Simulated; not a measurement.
Geometry optimisation: input, command and trajectory.

```yaml
crystal:
  lattice:
    - [5.663, 0.0, 0.0]
    - [-2.8315, 4.9043018616, 0.0]
    - [0.0, 0.0, 4.483]
  atoms:
    - { symbol: K, position: [0.0, 0.0, 0.0] }
    - { symbol: Au, position: [0.5, 0.0, 0.5] }
    - { symbol: Au, position: [0.5, 0.5, 0.5] }
    - { symbol: Au, position: [0.0, 0.5, 0.5] }
    - { symbol: Au, position: [0.3333333333, 0.6666666667, 0.0] }
    - { symbol: Au, position: [0.6666666667, 0.3333333333, 0.0] }
basis:
  ecutwfc: 420
kpoints:
  mp_grid: { grid: [6, 6, 8] }
hamiltonian:
  xc: pbe
scf:
  occupations: { method: gaussian, width: 0.1 }
output:
  forces: true
  stress: true
  eigenvalues: true
  write_density: true
  write_potential: true
  elf: true
  volumetric_format: npy
relax:
  adjacent_minimum: "off"
  f_tol: 0.02
  max_steps: 70
  cell: { stress_tol: 0.1 }
```

```bash
dft run input.yaml --threads 2 --pin off --max-ram 5120MiB --backend cpu --events-out ev --progress --plain --runs-dir out
```

Method: DFT PBE, scalar-relativistic, plane waves, PAW.

Of 5 frames 5 are shown, positions in Å and forces in eV/Å; the SCF threshold varies from step to step. Steps run on the plane waves of an earlier cell, with a Pulay correction in the pressure. The basis is chosen afresh for the last frame, the zero of the energies, and can be on the way; energy and pressure step there, also at an unchanged geometry.

```xyz
6
Lattice="5.6630 0.0000 0.0000 -2.8315 4.9043 0.0000 0.0000 0.0000 4.4830" Properties=species:S:1:pos:R:3:forces:R:3 pbc="T T T" step=1 free_energy_over_end_meV_per_atom=22.59 pressure_GPa=5.97
K     0.0000    0.0000    0.0000    0.0000    0.0000    0.0000
Au    2.8315    0.0000    2.2415    0.0000    0.0000    0.0000
Au    1.4158    2.4522    2.2415    0.0000    0.0000    0.0000
Au   -1.4158    2.4522    2.2415    0.0000    0.0000    0.0000
Au    0.0000    3.2695    0.0000    0.0000    0.0000    0.0000
Au    2.8315    1.6348    0.0000    0.0000    0.0000    0.0000
6
Lattice="5.8880 0.0000 0.0000 -2.9440 5.0992 0.0000 0.0000 0.0000 4.6592" Properties=species:S:1:pos:R:3:forces:R:3 pbc="T T T" step=2 free_energy_over_end_meV_per_atom=18.16 pressure_GPa=-4.03
K     0.0000    0.0000    0.0000    0.0000    0.0000    0.0000
Au    2.9440    0.0000    2.3296    0.0000    0.0000    0.0000
Au    1.4720    2.5496    2.3296    0.0000    0.0000    0.0000
Au   -1.4720    2.5496    2.3296    0.0000    0.0000    0.0000
Au    0.0000    3.3995    0.0000    0.0000    0.0000    0.0000
Au    2.9440    1.6997    0.0000    0.0000    0.0000    0.0000
6
Lattice="5.8068 0.0000 0.0000 -2.9034 5.0288 0.0000 0.0000 0.0000 4.5691" Properties=species:S:1:pos:R:3:forces:R:3 pbc="T T T" step=3 free_energy_over_end_meV_per_atom=0.77 pressure_GPa=-0.65
K     0.0000    0.0000    0.0000    0.0000    0.0000    0.0000
Au    2.9034    0.0000    2.2846    0.0000    0.0000    0.0000
Au    1.4517    2.5144    2.2846    0.0000    0.0000    0.0000
Au   -1.4517    2.5144    2.2846    0.0000    0.0000    0.0000
Au    0.0000    3.3526    0.0000    0.0000    0.0000    0.0000
Au    2.9034    1.6763    0.0000    0.0000    0.0000    0.0000
6
Lattice="5.8039 0.0000 0.0000 -2.9019 5.0263 0.0000 0.0000 0.0000 4.5445" Properties=species:S:1:pos:R:3:forces:R:3 pbc="T T T" step=4 free_energy_over_end_meV_per_atom=0.30 pressure_GPa=-0.02
K     0.0000    0.0000    0.0000    0.0000    0.0000    0.0000
Au    2.9019    0.0000    2.2722    0.0000    0.0000    0.0000
Au    1.4510    2.5131    2.2722    0.0000    0.0000    0.0000
Au   -1.4510    2.5131    2.2722    0.0000    0.0000    0.0000
Au    0.0000    3.3509    0.0000    0.0000    0.0000    0.0000
Au    2.9019    1.6754    0.0000    0.0000    0.0000    0.0000
6
Lattice="5.8039 0.0000 0.0000 -2.9019 5.0263 0.0000 0.0000 0.0000 4.5445" Properties=species:S:1:pos:R:3:forces:R:3 pbc="T T T" step=5 free_energy_over_end_meV_per_atom=0.00 pressure_GPa=-0.04
K     0.0000    0.0000    0.0000    0.0000    0.0000    0.0000
Au    2.9019    0.0000    2.2722    0.0000    0.0000    0.0000
Au    1.4510    2.5131    2.2722    0.0000    0.0000    0.0000
Au   -1.4510    2.5131    2.2722    0.0000    0.0000    0.0000
Au    0.0000    3.3509    0.0000    0.0000    0.0000    0.0000
Au    2.9019    1.6754    0.0000    0.0000    0.0000    0.0000
```

Time: 47 s on 2 threads of Arm Neoverse V1, on a shared host, peak memory 0.54 GiB.

Spin–orbit coupling is left out, which can shift energies with elements as heavy as these.